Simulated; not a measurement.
Runs of the program on MnS. The structure is cubic, space group F-43m (No. 216). The conventional cell has a = 4.947 Å, b = 4.947 Å, c = 4.947 Å, α = 90.00°, β = 90.00°, γ = 90.00°. Mn (site symmetry -43m) has 4 S at 2.14 Å as nearest neighbours. S (site symmetry -43m) is surrounded by 4 Mn at 2.14 Å. The cell is a database's computed one.

```csv
task,level,potentials or basis,spin,U,fixed moment (μB),cell,k mesh,cutoff (eV),smearing,hubbard projectors,double counting,q mesh,points for each segment of the path,other keys,mesh quality,gap on the mesh (eV),pressure (GPa),moment (μB),largest force (eV/Å)
projected density of states,revPBE+U,NC with PseudoDojo standard (PBE files),"collinear, ferromagnetic start",Mn d U = 1 eV,-,as given,9 × 9 × 9,1306,cold 0.15 eV,ortho-atomic,fll (the default),-,-,-,not flagged,none,34.1,3.50,-
phonons,PBEsol+D3(BJ)-ATM+U,built-in PAW polarizable,"collinear, ferromagnetic start",Mn d U = 1 eV,-,as given,6 × 6 × 6,420,fermi-dirac 0.1 eV,atomic,fll (the default),2 × 2 × 2,8,-,coarse,none,-,0.27,-
band structure,PBEsol+U,JTH PAW,"collinear, ferromagnetic start",Mn d U = 1 eV,-,"atoms moved at random, drawn with an rms of 0.1 Å",7 × 7 × 7,1290,tetrahedron,all-electron-ortho-atomic,fll (the default),-,14,-,not flagged,none,24.4,3.24,1.71
density of states,PBEsol+D4+U,built-in PAW,"collinear, ferromagnetic start",Mn d U = 1 eV,1,as given,9 × 9 × 9,420,fermi-dirac 0.05 eV,atomic,fll,-,-,-,not flagged,-,(a),1.00,-
band structure,SVWN5,PseudoDojo standard (LDA files),"collinear, ferromagnetic start",-,-,as given,9 × 9 × 9,1306,gaussian 0.02 eV,-,-,-,14,-,not flagged,none,-7.2,0.29,-
electron localisation function,r2SCAN+U,SPMS NC,"collinear, zero start",Mn d U = 3.5 eV,-,"atoms moved at random, drawn with an rms of 0.1 Å",7 × 7 × 7,1007,methfessel-paxton 0.005 eV,all-electron-atomic,fll (the default),-,-,scf.occupations.method = methfessel_paxton; …,not flagged,none,55.0,4.41,3.76
density of states,r2SCAN+D3(BJ)-ATM+U,built-in PAW earlier set,"collinear, ferromagnetic start",Mn d U = 3.0 eV,-,as given,9 × 9 × 9,720,cold 0.025 eV,all-electron-ortho-atomic,fll (the default),-,-,hamiltonian.dispersion = d3bjatm,not flagged,none,56.4,4.67,-
```

**Question.** Fill in the values left out.

**Answer.** (a) -3.8.

Caveats: some runs use coarse meshes; the magnetic or orbital state may not be the lowest (some runs); a cell with one magnetic atom can't hold antiferromagnetic order, which such compounds often take (some runs); the PAW data sets come from PBE, with cores solved anew for the run's functional, which leaves a small shift of forces and pressure (some runs); the potentials were made for another functional, which shifts forces and pressure (some runs); the pressure on the cell as given is tens of GPa (some runs); the moment fell far below its start of 4 μB, so a state of higher moment may lie lower in energy (some runs); pairwise dispersion overbinds metals, which lowers pressure and volume (some runs).

A gap of «none» marks a metal or a gap under the smearing width.

Runs at the PBE level aren't shown here.

Cost: 7 timed runs behind this took 3.1 to 74 s of wall time each (median 15 s), on one thread of AMD EPYC 9B45 (Zen 5). Of these: SVWN5 band structure, 14 s; PBEsol+U band structure, 74 s. Launch command: `dft run input.yaml --threads 1 --pin off --max-ram 2560MiB --backend cpu --events-out ev --progress --plain --runs-dir out`. This isn't a like-for-like benchmark. The hosts were shared, and the program was a development build.
